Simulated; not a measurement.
Below is a relaxed structure of SbO₂. The cell was found from a structure generator's guess, not taken from experiment.

Level of theory: DFT PBE, scalar-relativistic, plane waves, PAW. Cutoff 420 eV, Γ-centred mesh, Gaussian smearing, no spin polarisation.

```
CELL_PARAMETERS angstrom
3.41289 0.00000 0.00000
-1.70645 2.95565 0.00000
0.00000 0.00000 5.59711
ATOMIC_POSITIONS crystal
Sb 0.00000 0.00000 0.00000
O 0.33333 0.66667 0.82889
O 0.66667 0.33333 0.17111
```

Energies over the elements count from the elements' standard structures at the same level (O₂ as a molecule), with no fitted energy shifts.

Q: Find its symmetry and describe it.

A: P-3m1 (No. 164), the cadmium iodide type. Conventional cell: a = 3.413 Å, c = 5.597 Å. Around Sb lie 6 O at 2.19 Å; O has 3 Sb at 2.19 Å.

Q: What is its formation energy per atom?

A: −0.92 eV/atom.

Q: Is it a metal?

A: Yes, bands cross the Fermi level on the 18×18×8 mesh.

The last run used an 18×18×8 mesh (in the run's order of axes) for its 3-atom cell and Gaussian smearing of 0.10 eV. Weakly bound directions are ill-defined at this level, which has no dispersion term. Spin–orbit coupling, which can matter for Sb, is left out. An odd number of electrons in the primitive cell allows no gap without spin; a larger cell or a magnetic state could open one. The cell is a metal run without spin; a magnetic state may lie lower. A structure relaxed within its symmetry needn't be a true minimum. Another cell of SbO2 relaxed alike, in C2/c (a cell as deposited in COD), lies 0.39 eV/atom lower, so this cell isn't the stable form at this level.

Wall times, where recorded: PBE single point (3 atoms), 2.7 s; PBE cell relaxation (3 runs, 3 to 12 atoms), 66 s to 3.8 min each. They ran on one thread of Arm Neoverse V1. Launch command: `dft run input.yaml --threads 1 --pin off --max-ram 2560MiB --backend cpu --events-out ev --progress --plain --runs-dir out`. Each time covers all that its run computed. The hosts were shared, and the program was a development build.
